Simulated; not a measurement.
GaP:

```xyz
4
Lattice="3.8417 0.0000 0.0000 -1.9209 3.3270 0.0000 0.0000 0.0000 6.3329" Properties=species:S:1:pos:R:3 pbc="T T T"
Ga    0.0000    2.2180    0.0003
Ga    1.9209    1.1090    3.1668
P     0.0000    2.2180    2.3682
P     1.9209    1.1090    5.5346
```

Measurements of this composition are mostly on another form, of space group No. 216.

Program: an electronic-structure code. Alike in all runs: no spin polarisation; cell as given; k mesh 8 × 8 × 4; smearing fermi-dirac 0.05 eV. Hardware: 2 threads of AMD EPYC 9B45 (Zen 5), on a shared host.

Q: Order these runs on this cell by their wall time, lowest first.
A. task band structure; level RPBE; potentials or basis built-in PAW; cutoff (eV) 420; points for each segment of the path 14
B. task single point; level PBE; potentials or basis built-in PAW; cutoff (eV) 350
C. task band structure; level PBE; potentials or basis NC; cutoff (eV) 1088; points for each segment of the path 14

A: B (0.85 s), A (2.7 s), C (8.2 s).

Caveats: the cutoff lies under the one recommended for these potentials (some runs).
